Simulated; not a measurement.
Something may be wrong with this calculation of Zr.

Contents of input.yaml:

```yaml
crystal:
  lattice:
    - [-1.81, 1.81, 1.81]
    - [1.81, -1.81, 1.81]
    - [1.81, 1.81, -1.81]
  atoms:
    - { symbol: Zr, position: [0.0, 0.0, 0.0] }
hamiltonian:
  xc: pbe
  pseudopotentials: { kind: paw }
kpoints:
  mp_grid: { grid: [10, 10, 10] }
  band_path:
    path:
      - [[0.0, 0.0, 0.0], [0.5, -0.5, 0.5], [0.0, 0.0, 0.5], [0.0, 0.0, 0.0], [0.25, 0.25, 0.25], [0.5, -0.5, 0.5]]
      - [[0.25, 0.25, 0.25], [0.0, 0.0, 0.5]]
    npoints: 14
scf:
  occupations: { method: fermi_dirac, width: 0.05 }
  n_extra_bands: 6
  convergence: { dr2_threshold: -1.0e-06 }
  max_iter: 75
output:
  forces: true
  stress: true
  eigenvalues: true
  fatbands: false
```

Potentials or basis: built-in PAW.

Launch:

```sh
$ dft run input.yaml --threads 2 --pin off --max-ram 5632MiB --backend cpu --events-out ev --progress --plain --runs-dir out
```

Output:

```text
Error: invalid value for `scf.convergence.dr2_threshold`: must be finite and > 0; got -0.000001 eV
```

Q: How did it end, and where is the flaw?

A: The program refused the input. The input holds a flaw that was put in on purpose: a threshold that can't be met (scf.convergence.dr2_threshold = -1e-06).
